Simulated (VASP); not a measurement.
Here is a VASP 6.6.1 calculation.

INCAR

```
SYSTEM = Be6H11
PREC     = Accurate       ! precision mode
ENCUT    = 520            ! plane-wave cutoff, eV
EDIFF    = 1E-7           ! SCF threshold, eV
ISMEAR   = -1             ! smearing method
SIGMA    = 0.05           ! smearing width, eV
LREAL    = Auto         
LASPH    = .TRUE.         ! aspherical terms in the spheres
NELM     = 60             ! most SCF steps
ALGO     = Normal         ! electronic algorithm
ISIF     = 2              ! what is computed and relaxed
LWAVE    = .FALSE.        ! write WAVECAR
LCHARG   = .TRUE.         ! write CHGCAR
GGA      = PE             ! functional
LELF     = .TRUE.         ! ELF
LVHAR    = .TRUE.       
NBANDS   = 26             ! bands
```

The input KPOINTS:

```
regular mesh
0
G
  2 2 2
  0 0 0
```

POSCAR

```
Be6H11
1.0
   -2.1008000000      4.5864100000      3.8920350000
    2.1008000000     -4.5864100000      3.8920350000
    2.1008000000      4.5864100000     -3.8920350000
Be H
6 11
Direct
    0.1648100795      0.1183049719      0.2632796696
    0.7820257195      0.8613078352      0.6120735583
    0.6374537819      0.3288699555      0.0874775811
    0.3269674579      0.6492667260      0.9752064439
    0.7323944388      0.7429648449      0.1416097157
    0.2122361777      0.3054773427      0.0322348441
    0.3260689705      0.3667413989      0.6201234588
    0.6701692370      0.4770219666      0.4212984508
    0.7253838251      0.0503423764     -0.0713884827
    0.2538753895      0.8393632765      0.9739180536
    0.9101086541      0.0528913692      0.3270859064
    0.7303813311      0.3575752028      0.8832307284
    0.5715144096      0.8633686793      0.1486921887
    0.0318672782      0.9796220098      0.6753412318
    0.1608525393      0.3810965487      0.2986059526
    0.2007695807      0.5726674027      0.1030164964
    0.4041245480      0.1464338818      0.8916396380
```

Potentials or basis: VASP PAW PBE potentials, release 64 (Be, H).

Run with:

```bash
$ cat potpaw_PBE.64/Be/POTCAR potpaw_PBE.64/H/POTCAR > POTCAR
$ mpirun -np 1 vasp_std > vasp.out
```

Problem. Predict the band gap on the k mesh.

Solution. None (metal or under the smearing width).

Problem. Predict the largest force.

Solution. 1.738 eV/Å.

Problem. What does it give for the pressure?

Solution. -3.4 GPa.

Stress tensor (GPa, compression positive):
```
-3.24  1.36  0.45
 1.36 -4.24 -1.31
 0.45 -1.31 -2.60
```

Caveat: the k mesh is coarse (spacing up to 0.85 Å⁻¹), so the values aren't converged.

Time and hardware: the PBE single point behind this (17 atoms in its input) took 2 min on one MPI rank of AMD EPYC 7R43 (Zen 3). The host was shared, so the time is rough.
